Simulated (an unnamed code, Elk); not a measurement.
## Si: a sweep of one setting

```yaml
crystal:
  lattice:
    - [0.00000, 2.71547, 2.71547]
    - [2.71547, 0.00000, 2.71547]
    - [2.71547, 2.71547, 0.00000]
  atoms:
    - { symbol: Si, position: [0.50000, 0.50000, 0.50000] }
    - { symbol: Si, position: [0.75000, 0.75000, 0.75000] }
```

Atom numbers follow the list: Si1, Si2.

The cell is a measured one (Crystallography Open Database entry 9011998); the temperature and pressure of the measurement aren't taken into account, and nothing was relaxed.

Sphere radii of the base run: Si 2.04 bohr.

Method: Elk 11.2.3 with local patches, DFT, PBE, all-electron APW+lo, Dirac cores, scalar-relativistic bands.

Numerical set-up: a Γ-centred 9×9×9 k mesh, Fermi–Dirac smearing of 0.0272 eV, R·Kmax = 8 on the mean sphere radius, lmax = 10, no spin polarisation; local orbitals for empty d or f shells were added to the species files; the unnamed code's LAPW agrees with Elk's plain run of this crystal within 0.15 eV in the gap (where the two part, Elk's levels and gaps are left out). One setting is then changed at a time.

```csv
nrmtscf,free energy less the base's (meV/atom),gap on the mesh (eV),Si1 1s below the valence-band top (eV),charge in the sphere of Si1 (e),loops,basis size at Γ
2.0 (base),0.0,0.586,1779.85,11.879,16,311
1.0,0.6,0.586,1779.85,11.879,16,311
1.5,-0.3,0.586,1779.85,11.879,16,311
```

Wall-clock times with 2 atoms in the input: unnamed code, 7 s on one thread (processor not recorded). The times give a sense of scale. Some hosts were shared, and the unnamed code was a development build.
